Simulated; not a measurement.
Working through an equation of state with a fit of AlAs, space group P6_3mc

With the program, Python API.

Notebook, run cell by cell (the value of a cell's last expression is shown):

**Cell 1**
```python
import dft
import numpy as np
```

**Cell 2**
```python
OCCUPATIONS = "Gaussian"
FUNCTIONAL = "lda"
CUTOFF_EV = 500
MESH = (6, 6, 4)
```

**Cell 3**
```python
vectors0 = np.array([
    [4.00239405, 0.0, 0.0],
    [-2.00119703, 3.46617492, 0.0],
    [0.0, 0.0, 6.577805],
])
sites = [
    ("Al", (1 / 3, 2 / 3, 0.000683)),
    ("Al", (2 / 3, 1 / 3, 0.500683)),
    ("As", (1 / 3, 2 / 3, 0.375317)),
    ("As", (2 / 3, 1 / 3, 0.875317)),
]
```

**Cell 4**
```python
def crystal_on(cell):
    crystal = dft.Crystal(lattice=dft.Lattice.of(cell))
    for symbol, position in sites:
        crystal = crystal.atom(symbol, position)
    return crystal

# scale the volume, keep shape and fractions
volumes, energies = [], []
for scale in np.linspace(0.88, 1.12, 7):
    cell = vectors0 * scale ** (1 / 3)
    model = (
        crystal_on(cell).calculation()
        .occupations(OCCUPATIONS)
        .functional(FUNCTIONAL)
        .basis(CUTOFF_EV)  # plane waves up to this kinetic energy
        .kpoints(*MESH)
    )
    data = model.run().report
    volumes.append(abs(np.linalg.det(cell)) / len(sites))
    energies.append(data["free_energy_ev"] / len(sites))
    print(f"V = {volumes[-1]:8.4f} A^3/atom  F = {energies[-1]:.5f} eV/atom")
```
Output:
```text
V =  20.0759 A^3/atom  F = -2643.67571 eV/atom
V =  20.9884 A^3/atom  F = -2643.71810 eV/atom
V =  21.9009 A^3/atom  F = -2643.73643 eV/atom
V =  22.8135 A^3/atom  F = -2643.73536 eV/atom
V =  23.7260 A^3/atom  F = -2643.71865 eV/atom
V =  24.6385 A^3/atom  F = -2643.68935 eV/atom
V =  25.5511 A^3/atom  F = -2643.64997 eV/atom
```

**Cell 5**
```python
# third-order Birch-Murnaghan: a cubic in V^(-2/3)
x = np.array(volumes) ** (-2 / 3)
poly = np.polynomial.Polynomial.fit(x, energies, 3).convert()
roots = poly.deriv().roots()
x0 = min((r.real for r in roots if abs(r.imag) < 1e-9 and poly.deriv(2)(r.real) > 0), key=lambda r: abs(r - x.mean()))
v0 = x0 ** -1.5
b0 = 4 / 9 * poly.deriv(2)(x0) * v0 ** (-7 / 3) * 160.21766
b1 = 4 + 2 / 3 * x0 * poly.deriv(3)(x0) / poly.deriv(2)(x0)
print(f"V0 = {v0:.4f} A^3/atom, B0 = {b0:.1f} GPa, dB/dP = {b1:.2f}")
```
Output:
```text
V0 = 22.2925 A^3/atom, B0 = 75.4 GPa, dB/dP = 4.29
```

A third-order Birch-Murnaghan fit through the 7 points has its minimum at 22.29 Å³ an atom, 2.3 % below the typed cell, with a bulk modulus of 75 GPa and dB/dP = 4.3. From that minimum the energy rises by 62.4 meV an atom on the compressed side and 88.1 meV on the expanded side.

Total energies depend on the potentials; only differences at equal settings carry meaning. Shape and fractional positions are held along the curve, so the bulk modulus is an upper value where they are free to relax, by a factor of two or more in layered or hydrogen-bonded cells. This cell is a computed structure, which may not be the phase found in nature. Run time: 29 s on 1 thread of Arm Neoverse V2 (shared host), peak memory 0.38 GiB.
